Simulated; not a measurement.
A sound run on EuP (Fm-3m), U = 4.5 eV on Eu f (DFT, PBE+U, all-electron LAPW, scalar-relativistic):

```yaml
crystal:
  lattice:
    - [0.0, 2.9580733393, 2.9580733393]
    - [2.9580733393, 0.0, 2.9580733393]
    - [2.9580733393, 2.9580733393, 0.0]
  atoms:
    - { symbol: Eu, position: [0.0, 0.0, 0.0], spin: 7.0 }
    - { symbol: P, position: [0.5, 0.5, 0.5] }
magnetization:
  spin_polarized: true
kpoints:
  mp_grid: { grid: [8, 8, 8] }
scf:
  occupations: { method: fermi_dirac, width: 0.05 }
hamiltonian:
  xc: pbe
  pseudopotentials: { kind: all_electron, lapw: { basis_error: 0.0005 } }
  hubbard: { sites: [{ species: Eu, l: f, u_eff: 4.5 }] }
output:
  forces: true
  stress: true
  eigenvalues: true
  hubbard: { sites: [{ species: Eu, l: f }] }
  populations: true
```

It converged in 13 iterations. Site moments (μB): Eu1 6.73, P2 -0.18. Cell moment 6.53 μB. Pressure 1.50 GPa.

The input is then changed, output keys apart:

```diff
+  n_extra_bands: 32
```

What happens?

Self-consistency was reached. Free energy -304381.8185 eV against -304381.8185 eV, cell moment 6.53 μB, pressure 1.50 GPa. The change did no harm here: the energy is that of the sound run to 1 meV per atom.
```
Eu: projections on atomic orbitals take those of the free atom 1s2 2s2 2p6 3s2 3p6 3d10 4s2 4p6 4d10 4f7 5s2 5p6 5d0 6s2, of charge +0.00 (hamiltonian.pseudopotentials.projection_atoms)
P: projections on atomic orbitals take those of the free atom 1s2 2s2 2p6 3s2 3p3, of charge +0.00 (hamiltonian.pseudopotentials.projection_atoms)
LAPW: plane waves up to 7.635 Å⁻¹, error target 5.0e-4 eV per atom; small_component_spin mean_spin; P in spheres of 1.183 Å, 13 of its electrons in bands, Dirac shells []; Eu in spheres of 1.775 Å, 33 of its electrons in bands, Dirac shells [] (how accurate: hamiltonian.pseudopotentials.lapw.basis_error, Limitations)
scf.n_extra_bands = 32 over 23 filled bands (N_el = 46.0): the run solves 55 bands
Engine: dft
Pseudopotentials: kind: all_electron
Pseudopotential: Eu, LAPW, valence charge 33, lapw/all_electron/scalar/gaussian/Eu, Koelling and Harmon's equation, gaussian nucleus
Pseudopotential: P, LAPW, valence charge 13, lapw/all_electron/scalar/gaussian/P, Koelling and Harmon's equation, gaussian nucleus
Functional definition: PBE
  parameter kappa = 0.804
  parameter beta = 0.06672455060314922
  exchange = pbe_x(kappa = kappa, mu = beta*pi^2/3)
  correlation = pbe_c(beta = beta)
Crystal: 2 atoms, lattice volume = 51.767 Å³
[...]
       -0.000000       1.498343      -0.000000
        0.000000      -0.000000       1.498343
  P = ⅓ Tr σ = 1.4983 GPa (14.983 kbar)
--- Band table (eV; the first three rows and the last of 58) ---
  k-point 0 ↑: bands = ["-243.8622", "-243.8622", "-243.8622", "-156.1107", "-120.4798", "-120.4798", "-120.4798", "-120.4783", "-120.4783", "-106.5820", "-106.5820", "-106.5820", "-29.0082", "-7.7306", "-7.7306", "-7.7306", "1.3593", "9.4328", "9.4328", "9.4328", "9.5299", "9.7261", "9.7261", "9.7261", "12.1592", "12.1592", "12.1592", "13.4066", "13.4066", "13.4066", "14.2290", "14.2290", "15.028 …
  k-point 1 ↑: bands = ["-243.8622", "-243.8622", "-243.8622", "-156.1108", "-120.4798", "-120.4798", "-120.4798", "-120.4783", "-120.4783", "-106.5820", "-106.5820", "-106.5820", "-29.0061", "-7.7812", "-7.7348", "-7.7348", "1.5317", "9.3123", "9.4387", "9.4387", "9.5399", "9.7053", "9.7053", "9.7268", "11.2443", "11.5366", "11.5366", "13.7236", "13.7314", "13.7314", "15.0759", "15.0759", "15.888 …
  k-point 2 ↑: bands = ["-243.8622", "-243.8622", "-243.8622", "-156.1110", "-120.4798", "-120.4798", "-120.4798", "-120.4783", "-120.4783", "-106.5820", "-106.5820", "-106.5820", "-29.0010", "-7.8994", "-7.7451", "-7.7451", "1.9758", "8.7986", "9.4611", "9.4611", "9.5655", "9.6608", "9.6608", "9.7284", "10.2887", "10.7029", "10.7029", "14.1070", "14.4887", "14.4887", "16.7119", "16.7119", "17.350 …
  k-point 28 ↓: bands = ["-238.4481", "-238.4481", "-238.4481", "-156.1478", "-115.1348", "-115.1348", "-115.0596", "-115.0596", "-115.0596", "-106.6315", "-106.6315", "-106.6315", "-25.9897", "-5.7603", "-5.7603", "-5.6886", "2.2444", "9.3535", "9.7153", "9.7153", "14.9057", "14.9057", "16.5325", "17.6995", "18.3822", "18.6192", "18.6192", "18.8547", "18.8693", "18.9049", "18.9158", "18.9158", "2 …
Occupation matrices written to <dir>
--- Löwdin populations: 2 sites ---
  site symbol       q [e]    m [muB]
     0     Eu     62.8405     6.8215
     1      P     15.1326    -0.3034
  spilling = 0.000345 (of n_electrons = 78.000000)
```

Timing: of two timed runs behind this (inputs of 2 atoms), the shorter took 43 s of wall time and the longer 63 s, on one thread of Arm Neoverse V1. Launch command: `dft run input.yaml --threads 1 --pin off --max-ram 3072MiB --backend cpu --events-out ev --progress --plain --runs-dir out`. The hosts were shared with other jobs. The program was a development build.
